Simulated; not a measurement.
Crystal: Pb.

```
Pb
1.0
    -1.97966    1.97966    1.97966
     1.97966   -1.97966    1.97966
     1.97966    1.97966   -1.97966
Pb
1
Cartesian
  0.0000 0.0000 0.0000
```

This isn't the form of Pb at room conditions, which is fcc.

Base run:

| Property | Result |
| --- | --- |
| Program | unnamed code |
| Functional | PBEsol |
| Potentials or basis | all-electron LAPW, scalar-relativistic |
| Cutoff | 163 eV |
| Density cutoff | 651 eV |
| Basis error allowed | 0.001 eV/atom |
| k mesh | 9 × 9 × 9 |
| Occupations | fermi-dirac, width 0.05 eV |
| Spin | no spin polarisation |

Its results: pressure -2.0 GPa.

**Question.** After a change of settings the same cell gave: pressure -3.4 GPa. Which change was it?
A. occupations from fermi-dirac, width 0.05 eV to gaussian, width 0.02 eV
B. functional from PBEsol to LDA
C. potentials or basis from all-electron LAPW, scalar-relativistic to all-electron LAPW, non-relativistic
D. functional from PBEsol to r2SCAN

**Answer.** B.

LDA binds more tightly than PBEsol, so the same cell stands under less pressure.

Not every run made on this cell is shown here.

Wall-clock times: LDA single point, 2.7 s; PBEsol single point (2 runs), 2.7 to 2.8 s each; PBEsol band structure (4 runs), 3.6 to 4.5 s each; LDA band structure, 4.5 s; r2SCAN band structure, 5.7 s. They ran on one thread of various Arm Neoverse and Intel Xeon processors. This isn't a like-for-like benchmark. The hosts were shared, and the program was a development build.
